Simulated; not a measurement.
## ZnCdS2 under strain

Theory: DFT PBE, scalar-relativistic, plane waves, PAW. Run with 420 eV cutoff, 12×12×4 k-mesh, Gaussian smearing of 0.02 eV, no spin polarisation.

Reference structure (relaxed):

```xyz
4
Lattice="4.0061 0.0000 0.0000 -2.0031 3.4694 0.0000 0.0000 0.0000 6.6239" Properties=species:S:1:pos:R:3 pbc="T T T"
Zn    0.0000    0.0000    6.6232
Cd    0.0000    2.3130    3.3498
S     0.0000    2.3130    5.9055
S     0.0000    0.0000    2.3505
```

Deformation: shear that moves c along a by the strain times its height over the a-b plane, the cell held and the atoms relaxed, all within the symmetry that the strain leaves. Energies are extrapolated to zero smearing. Gaps are Kohn–Sham gaps over the whole zone.

```csv
strain (%),ΔE (meV/atom),a (Å),b (Å),c (Å),gap (eV)
+0.0,0.0,4.006,4.006,6.624,1.32
+2.0,0.6,4.006,4.006,6.625,1.31
+4.0,2.2,4.006,4.006,6.629,1.29
+6.0,5.0,4.006,4.006,6.636,1.27
+8.0,8.9,4.006,4.006,6.645,1.24
+12.0,19.9,4.006,4.006,6.671,1.16
```

Problem. What stiffness (1/V) d²E/dε² at zero strain does a cubic fit over all points give?

Solution. A cubic fit gives (1/V) d²E/dε² = 20 GPa at zero strain (the shear constant for this plane and direction).

Cost: 6 runs of about 21 core-minutes in all, on Arm Neoverse V1 (shared hosts).